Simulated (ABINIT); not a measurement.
Here is an ABINIT 10.8.3 (patched build) calculation.

Contents of run.abi:

```
# Pseudopotentials
pp_dirpath "./"
pseudos "Mo.upf, Ge.upf"

# Structure
acell 3*1.0 Angstrom
rprim
    -1.6600964644     1.6600964644     4.0931896642
     1.6600964644    -1.6600964644     4.0931896642
     1.6600964644     1.6600964644    -4.0931896642
ntypat 2
znucl 42 32
natom 3
typat 1 2 2
xred
     0.0000000000     0.0000000000     0.0000000000
     0.3383257100     0.3383257100     0.0000000000
     0.6616742900     0.6616742900     0.0000000000

# Plane-wave basis
ecut 35.0

# k points
kptopt 1
ngkpt 8 8 8
nshiftk 1
shiftk 0.0 0.0 0.0

# Exchange and correlation
ixc 7

# Bands and occupations
nband 26
occopt 3
tsmear 0.05 eV

# SCF cycle
nstep 100
tolvrs 1.0e-10

# Output
iomode 3
prtwf 0
prtden 0
prteig 0
prtebands 0
```

Potentials or basis: PseudoDojo NC SR LDA v0.4.1 standard.

Launch:

```console
$ mpirun --bind-to none -np 4 abinit run.abi > log 2>&1
```

(1) Predict the largest force.

(2) Predict the band gap on the k mesh.

Answers

(1) 0.036 eV/Å.

(2) none (metal or under the smearing width).

Timing: the LDA single point behind this (3 atoms in its input) took 32 s of wall time on 4 MPI ranks of AMD EPYC 9R45 (Zen 5). The host was shared with other jobs, which can slow a run.
